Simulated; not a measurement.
**Donors, acceptors and traps in HfS₃ (P2_1/m)**

Plane-wave DFT, PBEsol, scalar-relativistic PAW potentials, cutoff 420 eV, no spin-orbit coupling; collinear spin where a cell may carry moments. Host HfS₃ (P2_1/m), Kohn–Sham gap 0.89 eV. Supercells of the given numbers of host atoms, atoms relaxed at the host's cell, one site and start each; cells this small leave errors of tenths of an eV. Charged cells carry image-charge and alignment terms; levels count from the valence band top.

| defect | host atoms | levels between neighbouring charges (eV) |
| --- | --- | --- |
| V on a Hf site (e) | 32 | (+1/0) 0.23, (0/-1) 0.70 |
| Ti on a Hf site (e) | 48 | (+1/0) under the valence top, (0/-1) over the conduction bottom |
| S vacancy (site e) | 48 | (+2/+1) 0.22, (+1/0) 0.81 |

Problem. Which charge does each defect take with the Fermi level 0.1 eV inside either band edge, and what does it do to the carriers?

Solution. A charge q is lowest where E(q) + qE_F is least, so a level marks the Fermi energy at which two charges cost the same; where a level to a lower charge lies under the one before it, the charge between is skipped.
- V on a Hf site (e): +1 near the valence top, -1 near the conduction bottom; amphoteric: it gives electrons in p-type and takes them in n-type material (the potential alignment is flagged as doubtful, which leaves tenths of an eV).
- Ti on a Hf site (e): 0 near the valence top, 0 near the conduction bottom; neutral across this gap.
- S vacancy (site e): +2 near the valence top, +1 near the conduction bottom; multiple donor, with at least one deep level in the gap and its highest level within 0.2 eV of the conduction band or above it (the potential alignment is flagged as doubtful, which leaves tenths of an eV).

Only the charges computed compete, so others of either sign may be missing and a defect may be amphoteric. A level outside the gap means that the carrier costs less in a host band than on the defect. Shallow levels can't be resolved in cells this small, and a functional that widens the gap moves the band edges away from deep levels, so a level near an edge here may be deep in the real crystal.

Spin-orbit coupling, left out, matters for the members with heavy elements.

Cost: about 170 core-minutes for the runs cited, on Arm Neoverse V2, Intel Xeon 6975P-C (Granite Rapids), Intel Xeon Platinum 8488C (Sapphire Rapids) (shared hosts).